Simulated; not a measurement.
ZrAu: enthalpy against pressure

ZrAu, P4/mmm, a = 3.104 Å, c = 4.101 Å. The structure is a Materials Project entry; whether it is the stable form wasn't checked. The program: PBE, PAW, 420 eV, Γ-centred 14×14×12 mesh on 2 atoms, Gaussian smearing 0.10 eV; no spin polarisation. Cell and atoms are relaxed at each pressure, and no other structure is tried, so the rows at high pressure may lie past a change of phase. y is the enthalpy over the state at zero pressure; there V0 = 19.750 Å³/atom. The pressures are the targets, met within 0.05 GPa.

| P (GPa) | y (eV/atom) |
| --- | --- |
| -3.0 | -0.3742 |
| 0.0 | 0.0000 |
| 3.0 | 0.3656 |
| 8.0 | ? |
| 15.0 | 1.7587 |
| 30.0 | 3.3819 |
| 60.0 | 6.3444 |

**Question.** Fit y = c1 P + c2 P² + c3 P³ to the other rows, say what c1 and c2 mean, and predict the missing value.

**Answer.** Least squares on the rows shown. y = 0.12279 P − 0.00038819 P² + 1.7330×10⁻⁶ P³. Since dH/dP = V, c1 is V0: 0.12279 eV/GPa × 160.2 = 19.671 Å³ against 19.750; c2 = −V0/(2B0) gives B0 = 158 GPa, where a Birch–Murnaghan fit to the volumes of the same runs (not shown) gives 129 GPa: a cubic over this range folds the higher terms into c2. At P = 8.0 the fit asked for gives 0.9584 eV/atom. The run gave 0.9584 eV/atom, the same to the digits shown.

The mesh isn't the same in all rows (14×14×12, 14×14×10, 16×16×10). Spin–orbit coupling is left out, which can shift energies with elements as heavy as these.

Run times: 7 of the runs behind this (inputs of 2 atoms) took 42 to 73 s of wall time each (median 52 s), on one thread (processor not recorded). For example: PBE cell relaxation, 73 s. The program was a development build.
